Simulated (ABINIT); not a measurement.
A calculation with ABINIT 10.8.3 (patched build) of ZrAu2 (native input, structure from a POSCAR):

run.abi

```
pp_dirpath "./"
pseudos "Au.GGA_PBE-JTH.xml, Zr.GGA_PBE-JTH.xml"

structure "poscar:POSCAR"
natom 3

ecut 20.0
pawecutdg 40.0

kptopt 1
ngkpt 10 10 10
nshiftk 1
shiftk 0.0 0.0 0.0

ixc 11

nband 21
occopt 3
tsmear 0.05 eV

nstep 100
tolvrs 1.0e-9

iomode 3
prtwf 0
prtden 0
prteig 0
prtebands 0
```

POSCAR

```
ZrAu2
1.0
   -1.7852213500      1.7852213500      4.4154701200
    1.7852213500     -1.7852213500      4.4154701200
    1.7852213500      1.7852213500     -4.4154701200
Au Zr
2 1
Direct
    0.3316818800      0.3316818800      0.0000000000  Au
    0.6683181200      0.6683181200      0.0000000000  Au
    0.0000000000      0.0000000000      0.0000000000  Zr
```

Potentials or basis: JTH PAW PBE v2.0.

The run is started by

```sh
$ abinit run.abi > log 2>&1
```

The cell comes from a database or a generator and needn't be the stable form of this composition.

Task: Write the same calculation in another form: ASE script, structure from a P1 CIF.

Result: As run:

Contents of run.py:

```python
import json, os
import numpy as np
from ase.units import GPa
from ase.calculators.abinit import Abinit, AbinitProfile
from ase.io import read

atoms = read('ZrAu2.cif')

profile = AbinitProfile(command='abinit', pp_paths=[os.path.abspath('pseudos')])
params = dict(
    pps='pawxml', xc='PBE',
    ecut=544.2277,
    pawecutdg=1088.4554,
    kptopt=1,
    ngkpt=[10, 10, 10],
    nshiftk=1,
    shiftk=[0.0, 0.0, 0.0],
    ixc=11,
    nband=21,
    occopt=3,
    tsmear=0.05,
    nstep=100,
    tolvrs=1e-09,
    prtwf=0,
    prtden=0,
)

atoms.calc = Abinit(profile=profile, directory='run', **params)
energy = atoms.get_potential_energy()
forces = atoms.get_forces()
stress = atoms.get_stress()
print(f'energy {energy:.6f} eV')
print('forces (eV/A)')
print(np.round(forces, 5))
print('stress (GPa, Voigt, tension positive)', np.round(stress / GPa, 4))
json.dump(dict(energy=energy, forces=forces.tolist(), stress=stress.tolist(), cell=atoms.cell.tolist(), frac=atoms.get_scaled_positions(wrap=False).tolist()), open('results.json', 'w'))
```

Contents of ZrAu2.cif:

```cif
data_ZrAu2
_cell_length_a 5.08629599
_cell_length_b 5.08629599
_cell_length_c 5.08629599
_cell_angle_alpha 138.90466561
_cell_angle_beta 138.90466561
_cell_angle_gamma 59.52024776
_space_group_name_H-M_alt 'P1'
_space_group_name_Hall 'P 1'
_space_group_IT_number 1
loop_
_space_group_symop_operation_xyz
'x,y,z'
loop_
_atom_site_label
_atom_site_type_symbol
_atom_site_symmetry_multiplicity
_atom_site_Wyckoff_symbol
_atom_site_fract_x
_atom_site_fract_y
_atom_site_fract_z
_atom_site_occupancy
Au1 Au 1 a 0.3316818800 0.3316818800 0.0000000000 1
Au2 Au 1 a 0.6683181200 0.6683181200 0.0000000000 1
Zr1 Zr 1 a 0.0000000000 0.0000000000 0.0000000000 1
```

Potentials or basis: JTH PAW PBE v2.0.

The run is started by

```sh
$ python run.py
```

Both were run:

|  | native input, structure from a POSCAR | ASE script, structure from a P1 CIF |
| --- | --- | --- |
| Pressure | 2.2 GPa | 2.2 GPa |
| Largest force | 0.045 eV/Å | 0.045 eV/Å |
| Band gap on the k mesh | none (metal or under the smearing width) | none (metal or under the smearing width) |
| Valence electrons inside the program's atomic spheres | Au 9.56; Zr 8.95 | Au 9.56; Zr 8.95 |

Keys that steer only the numerical path or the files written may differ.

Time and hardware: two timed runs behind this (PBE single point; inputs of 3 atoms) needed 3.8 min of wall time each, on one thread of Arm Neoverse V2. The hosts were shared with other jobs.
